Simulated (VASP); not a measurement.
The system is LiTiTe2.

```
CELL_PARAMETERS angstrom
4.00215 0.00000 0.00000
-2.00107 3.46596 0.00000
0.00000 0.00000 6.87855
ATOMIC_POSITIONS crystal
Te 0.66667 0.33333 0.76136
Te 0.33333 0.66667 0.23864
Ti 0.00000 0.00000 0.00000
Li 0.00000 0.00000 0.50000
```

The cell comes from a database or a generator and needn't be the stable form of this composition.

```yaml
Program: VASP 6.6.1
Task: single point
Functional: PBE
Potentials_or_basis: VASP PAW PBE potentials, release 64 (Te, Ti_sv, Li_sv)
Cutoff: 520 eV
k_mesh: 8 × 8 × 4
Occupations: fermi-dirac, width 0.05 eV
Spin: no spin polarisation
```

On this cell: largest force 0.043 eV/Å; band gap on the k mesh none (metal or under the smearing width).

The same run follows on a disturbed copy (atoms moved at random, drawn with an rms of 0.05 Å):

```
CELL_PARAMETERS angstrom
4.00215 0.00000 0.00000
-2.00107 3.46596 0.00000
0.00000 0.00000 6.87855
ATOMIC_POSITIONS crystal
Te 0.67224 0.34151 0.74551
Te 0.33523 0.66402 0.23589
Ti 0.99651 0.00031 0.99318
Li 0.99319 0.00035 0.49589
```

Problem. What changes?

Solution. The energy (extrapolated to zero smearing) moves by +4.6 meV/atom; largest force 0.425 eV/Å; band gap on the k mesh none (metal or under the smearing width).

Forces in eV/Å, atoms in the order of the input:
```
Te  -0.049 -0.104  0.409
Te  -0.082  0.061 -0.238
Ti   0.085  0.029 -0.125
Li   0.046  0.015 -0.046
```

Of two timed runs behind this (PBE single point; inputs of 4 atoms), the shorter took 49 s of wall time and the longer 3 min, on one MPI rank of AMD EPYC 9R45 (Zen 5). Launch command: `mpirun -np 1 vasp_std > vasp.out`. The hosts were shared, so the times are rough.
